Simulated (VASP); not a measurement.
Crystal: CdAs2.

```xyz
6
Lattice="-4.0191 4.0191 2.3628 4.0191 -4.0191 2.3628 4.0191 4.0191 -2.3628" Properties=species:S:1:pos:R:3 pbc="T T T"
Cd    0.0000    0.0000    0.0000
Cd    0.0000    4.0191    1.1814
As    2.0095    0.4960    1.7721
As    0.4960    2.0095    2.9535
As    2.0095    3.5231   -0.5907
As    3.5231    2.0095    0.5907
```

The cell is a database's computed one.

```yaml
Program: VASP 6.6.1
Task: single point
Functional: PBE
Potentials_or_basis: VASP PAW PBE potentials, release 64 (Cd, As)
Cutoff: 520 eV
k_mesh: 7 × 7 × 7
Occupations: fermi-dirac, width 0.05 eV
Spin: no spin polarisation
```

On this cell: pressure 2.0 GPa; largest force 0.256 eV/Å; band gap on the k mesh 0.29 eV, indirect (least direct gap 1.09 eV).

The same run follows on a disturbed copy (atoms moved at random, drawn with an rms of 0.05 Å):

```xyz
6
Lattice="-4.0191 4.0191 2.3628 4.0191 -4.0191 2.3628 4.0191 4.0191 -2.3628" Properties=species:S:1:pos:R:3 pbc="T T T"
Cd    0.0066   -0.0410   -0.0796
Cd   -0.0053    3.9977    1.1903
As    1.9984    0.4925    1.7679
As    0.4830    2.0717    2.9894
As    1.9507    3.5190   -0.5841
As    3.5336    2.0031    0.5355
```

Question: What does the disturbed cell give?

Answer: The energy moves by +13.3 meV/atom; pressure 2.1 GPa; largest force 1.121 eV/Å; band gap on the k mesh 0.29 eV, indirect (least direct gap 1.06 eV).

Forces in eV/Å, atoms in the order of the input:
```
Cd  -0.015  0.084  0.333
Cd  -0.162  0.051 -0.127
As  -0.148  0.083  0.011
As  -0.474 -0.893 -0.485
As   0.903  0.661  0.042
As  -0.104  0.013  0.226
```

Stress tensor (GPa, compression positive):
```
1.63 0.88 0.92
0.88 2.64 0.47
0.92 0.47 1.95
```

Caveats: an odd mesh through Γ misses points on the zone boundary, where band edges often lie.

Of two timed runs behind this (PBE single point; inputs of 6 atoms), the shorter took 2.3 min of wall time and the longer 8.6 min, on one MPI rank of Intel Xeon 6975P-C (Granite Rapids). Launch command: `mpirun -np 1 vasp_std > vasp.out`. The hosts were shared with other jobs, which can slow a run.
